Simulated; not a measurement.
Input file:

```yaml
crystal:
  lattice:
    - [5.7049463595, 0.0, 0.0]
    - [0.0, 7.3627059972, 0.0]
    - [0.0, 0.0, 24.7732900172]
  atoms:
    - { symbol: Na, position: [0.5, 0.6725953717, 0.3027454163] }
    - { symbol: Na, position: [0.0, 0.3274046283, 0.3027454163] }
    - { symbol: Na, position: [0.5, 0.1725953717, 0.3487552536] }
    - { symbol: Na, position: [0.0, 0.8274046283, 0.3487552536] }
    - { symbol: Au, position: [0.75, 0.5, 0.4000511847] }
    - { symbol: Au, position: [0.25, 0.5, 0.4000511847] }
    - { symbol: Na, position: [0.0, 0.1725953717, 0.4513471158] }
    - { symbol: Na, position: [0.5, 0.8274046283, 0.4513471158] }
    - { symbol: Na, position: [0.0, 0.6725953717, 0.4973569531] }
    - { symbol: Na, position: [0.5, 0.3274046283, 0.4973569531] }
    - { symbol: Au, position: [0.25, 0.0, 0.5486528842] }
    - { symbol: Au, position: [0.75, 0.0, 0.5486528842] }
    - { symbol: Na, position: [0.5, 0.6725953717, 0.5999488153] }
    - { symbol: Na, position: [0.0, 0.3274046283, 0.5999488153] }
    - { symbol: Na, position: [0.5, 0.1725953717, 0.6459586525] }
    - { symbol: Na, position: [0.0, 0.8274046283, 0.6459586525] }
    - { symbol: Au, position: [0.75, 0.5, 0.6972545837] }
    - { symbol: Au, position: [0.25, 0.5, 0.6972545837] }
basis:
  ecutwfc: 420
kpoints:
  mp_grid: { grid: [6, 5, 1] }
hamiltonian:
  xc: pbe
scf:
  occupations: { method: gaussian, width: 0.1 }
output:
  forces: true
  eigenvalues: true
  write_density: true
  write_potential: true
  elf: true
  volumetric_format: npy
relax:
  adjacent_minimum: "off"
  f_tol: 0.02
  max_steps: 60
efield:
  axis: 3
  dipole_correction: true
  ramp_width: 0.04
```

Command:
```bash
dft run input.yaml --threads 4 --pin off --max-ram 10240MiB --backend cpu --events-out ev --progress --plain --runs-dir out
```

Computed with DFT PBE, scalar-relativistic, plane waves, PAW.

Abridged output (final results; tables in files aren't shown):

```
WARN: The output density's exchange-correlation potential varies sharply where the density is thin. Do not read a vacuum level from v_tot or v_xc, or from such a field of the output density. On a cell that repeats whose density bears no net charge and no dipole along the vacuum's axis use v_es (v_loc + v_h of the components); under efield.dipole_correction with no amplitude use v_es + v_field, which holds any external_charges[].barrier, or the levels of the report's work_function block, which leave it out; under a non-zero efield.amplitude the vacuum is tilted and has no level; on a cell that repeats and bears such a dipole with no correction it is tilted too, and efield.dipole_correction wi ...
SCF converged after 6 iterations
Free energy (F): -96735.900980 eV
Harris-Foulkes:  -96735.900980 eV  (|F-HF|=2.85e-8)
Internal energy: -96735.865009 eV  (E = F + TS)
E sigma→0 (E₀):  -96735.882995 eV
Entropy (-TS):   -0.035971 eV (-1.998 meV/atom)
Fermi energy:    1.025154 eV
Dipole field:    D = -0.048394 V/Å  (p = -0.278293 e·Å, saw-weighted, corrected)
Work function:   Φ+ = 3.9495 eV   Φ− = 2.7506 eV
Levels:          The Fermi level and band energies are counted from a zero that moves with the ramp; work functions are not
--- Per-component energies (eV) ---
  E_band       = -6361.761239
  E_kinetic    = 5080.370021
  E_local      = -174086.068433  (includes V_loc(G=0)·N_el)
  E_nonlocal   = 1818.545450
  E_hartree    = 82860.021379
  E_xc         = -1832.746614
  E_vxc        = -2247.303441  (∫ρ·V_xc dr)
  E_paw        = -61396.935413  (= ΣΔE_a)
  E_vpaw       = -2650.479434  (= ΣTr[D̂ρ^β])
  E_aug_tail   = 0.008172  (compensation charges beyond the density's cutoff)
  E_efield     = 0.006734  (sawtooth field / dipole correction)
  E_vefield    = 3.134363  (∫n·V_field dr)
  E_ewald      = 50820.933695
  E_smearing   = -0.035971  (= −TS)
--- Forces (eV/Å), atoms counted from 1 ---
  atom   1  Na     0.00000000    -0.00342610    -0.00152761
  atom   2  Na     0.00000000     0.00342610    -0.00152761
  atom   3  Na     0.00000000    -0.00356199    -0.00037403
  atom   4  Na     0.00000000     0.00356199    -0.00037403
  atom   5  Au     0.00000000     0.00000000     0.00201131
  atom   6  Au     0.00000000     0.00000000     0.00201131
  atom   7  Na     0.00000000     0.00156282    -0.00092855
  atom   8  Na     0.00000000    -0.00156282    -0.00092855
  atom   9  Na     0.00000000     0.00326427    -0.00137415
  atom  10  Na     0.00000000    -0.00326427    -0.00137415
  atom  11  Au     0.00000000     0.00000000    -0.00150104
  atom  12  Au     0.00000000     0.00000000    -0.00150104
  atom  13  Na     0.00000000    -0.00045512     0.00361495
  atom  14  Na     0.00000000     0.00045512     0.00361495
  atom  15  Na     0.00000000     0.00064417    -0.00063478
  atom  16  Na     0.00000000    -0.00064417    -0.00063478
  atom  17  Au     0.00000000     0.00000000     0.00070223
  atom  18  Au     0.00000000     0.00000000     0.00070223
--- Band table (eV; the first three rows of 12) ---
  k-point 0: bands = ["-104.2952", "-104.2904", "-104.2148", "-104.2100", "-103.6370", "-103.6322", "-55.8090", "-55.7285", "-55.7165", "-55.7150", "-55.7058", "-55.7037", "-55.6778", "-55.6334", "-55.6333", "-55.6230", "-55.6221", "-55.5970", "-55.1861", "-55.0788", "-55.0787", "-55.0432", "-55.0422", "-55.0309", "-52.0486", "-52.0476", "-51.8222", "-51.8216", "-51.6082", "-51.6076", "-51.4540", "-51.4534", "-51.4454", "-51.4452", "-51.2667", "-51.2662", "-23.9863", "-23.9814", "-23.9756", "-23.9713", "-23.9575", "-23.9525", "-23.7664", "-23.7637", "-23.7550", "-23.7465", "-23.7241", "-23.7182", "-23.5558", "-23.5553", "-23.5521", "-23.5447", "-23.4926", "-23.4866", "-23.4259", "-23.4165",  ...
  k-point 1: bands = ["-104.2952", "-104.2904", "-104.2148", "-104.2100", "-103.6370", "-103.6322", "-55.8090", "-55.7285", "-55.7165", "-55.7150", "-55.7058", "-55.7037", "-55.6777", "-55.6334", "-55.6333", "-55.6230", "-55.6221", "-55.5970", "-55.1861", "-55.0788", "-55.0787", "-55.0432", "-55.0422", "-55.0309", "-52.0486", "-52.0476", "-51.8221", "-51.8216", "-51.6082", "-51.6076", "-51.4540", "-51.4534", "-51.4455", "-51.4452", "-51.2667", "-51.2662", "-23.9862", "-23.9814", "-23.9755", "-23.9713", "-23.9575", "-23.9525", "-23.7664", "-23.7637", "-23.7550", "-23.7465", "-23.7239", "-23.7184", "-23.5557", "-23.5552", "-23.5521", "-23.5449", "-23.4923", "-23.4869", "-23.4251", "-23.4175",  ...
  k-point 2: bands = ["-104.2952", "-104.2904", "-104.2148", "-104.2100", "-103.6370", "-103.6322", "-55.8090", "-55.7285", "-55.7165", "-55.7150", "-55.7058", "-55.7037", "-55.6778", "-55.6334", "-55.6333", "-55.6230", "-55.6221", "-55.5970", "-55.1860", "-55.0788", "-55.0787", "-55.0432", "-55.0422", "-55.0309", "-52.0486", "-52.0476", "-51.8221", "-51.8217", "-51.6082", "-51.6076", "-51.4539", "-51.4535", "-51.4455", "-51.4451", "-51.2666", "-51.2662", "-23.9862", "-23.9814", "-23.9755", "-23.9714", "-23.9575", "-23.9525", "-23.7663", "-23.7639", "-23.7549", "-23.7466", "-23.7237", "-23.7187", "-23.5557", "-23.5550", "-23.5521", "-23.5451", "-23.4917", "-23.4874", "-23.4229", "-23.4199",  ...
--- Relaxed structure (4 steps of the walk, 4 accepted, 0 SCFs on fresh bases) ---
  F+E_penalty+E_count = -96735.90098016 eV   max|allowed force component| = 3.616e-3 eV/Å
  atoms:
    - { symbol: Na, position: [0.49999999, 0.65242828, 0.30086938] }
    - { symbol: Na, position: [0.0, 0.34757171, 0.30086938] }
    - { symbol: Na, position: [0.49999999, 0.17027125, 0.35293676] }
    - { symbol: Na, position: [0.0, 0.82972874, 0.35293676] }
    - { symbol: Au, position: [0.75, 0.49999999, 0.39900471] }
    - { symbol: Au, position: [0.24999999, 0.49999999, 0.39900471] }
    - { symbol: Na, position: [0.0, 0.17426651, 0.45281470] }
    - { symbol: Na, position: [0.49999999, 0.82573348, 0.45281470] }
    - { symbol: Na, position: [0.0, 0.67404395, 0.49815983] }
    - { symbol: Na, position: [0.49999999, 0.32595604, 0.49815983] }
    - { symbol: Au, position: [0.24999999, 0.0, 0.55116749] }
    - { symbol: Au, position: [0.75, 0.0, 0.55116749] }
    - { symbol: Na, position: [0.49999999, 0.67317778, 0.59776304] }
    - { symbol: Na, position: [0.0, 0.32682221, 0.59776304] }
    - { symbol: Na, position: [0.49999999, 0.16467883, 0.65223184] }
    - { symbol: Na, position: [0.0, 0.83532116, 0.65223184] }
    - { symbol: Au, position: [0.75, 0.49999999, 0.68712306] }
    - { symbol: Au, position: [0.24999999, 0.49999999, 0.68712306] }
```

The relaxation met its thresholds.

Time: 5 min on 4 threads of Arm Neoverse V1, on a shared host, peak memory 3.3 GiB.

Spin-orbit coupling is left out, which matters for the bands of heavy elements.
